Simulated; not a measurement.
C3N4:

```
N C
1.0
     3.62162    0.00000    0.00000
     0.00000    3.62162    0.00000
     0.00000    0.00000    3.62162
N C
4 3
Direct
  0.75431 0.24569 0.24569
  0.24569 0.75431 0.24569
  0.24569 0.24569 0.75431
  0.75431 0.75431 0.75431
  0.00000 0.50000 0.00000
  0.00000 0.00000 0.50000
  0.50000 0.00000 0.00000
```

The cell comes from a database or a generator and needn't be the stable form of this composition.

The cell isn't the ideal one: volume scaled by 1.15.

| Quantity | Value |
| --- | --- |
| Program | unnamed code |
| Task | relaxation of cell and atoms |
| Functional | PBEsol |
| Potentials or basis | built-in PAW |
| Cutoff | 420 eV (not typed: the program's choice for these potentials) |
| k mesh | 8 × 8 × 8 |
| Occupations | fermi-dirac, width 0.05 eV |
| Spin | no spin polarisation |

At the start: volume 6.79 Å³/atom.

Task: Where does the relaxation end?

Result: It ends after 8 steps and the volume is 5.77 Å³/atom (-15.0 %); space group P-43m (No. 215, to 0.05 Å).

The path:
```tsv
step	energy change (eV)	largest force (eV/Å)	volume (Å³)
1	0.0000	0.7146	47.50
2	-0.9993	2.2240	41.74
3	-1.2885	0.2226	40.27
4	-1.2895	0.0286	40.54
5	-1.2901	0.0017	40.49
6	-1.2635	0.0065	40.49
7	-1.2652	0.0009	40.36
8	-1.2640	0.0010	40.36
```

Final structure:
```cif
data_structure
_symmetry_space_group_name_H-M 'P 1'
_symmetry_Int_Tables_number 1
_cell_length_a 3.4301
_cell_length_b 3.4301
_cell_length_c 3.4301
_cell_angle_alpha 90.000
_cell_angle_beta 90.000
_cell_angle_gamma 90.000
_cell_volume 40.36
loop_
_atom_site_label
_atom_site_type_symbol
_atom_site_fract_x
_atom_site_fract_y
_atom_site_fract_z
_atom_site_occupancy
N1 N 0.75397 0.24603 0.24603 1
N2 N 0.24603 0.75397 0.24603 1
N3 N 0.24603 0.24603 0.75397 1
N4 N 0.75397 0.75397 0.75397 1
C1 C 0.00000 0.50000 0.00000 1
C2 C 0.00000 0.00000 0.50000 1
C3 C 0.50000 0.00000 0.00000 1
```

Caveat: the volume moved by over 15 %; the plane-wave basis is chosen anew once the cell has moved, so the energies of steps on either side of that aren't comparable; the pressure holds a Pulay correction of +1.3 GPa for the finite cutoff; the PAW data sets come from PBE, with cores solved anew for the run's functional, which leaves a small shift of forces and pressure.

Timing: the PBEsol cell relaxation behind this (7 atoms in its input) took 17 s (wall time) on 4 threads of Intel Xeon at 2.5 GHz (Skylake/Cascade Lake), with a peak memory of 0.42 GiB. Command: `dft run input.yaml --threads 4 --pin off --max-ram 11264MiB --backend cpu --events-out ev --progress --plain --runs-dir out`. The host was shared, and the program was a development build.
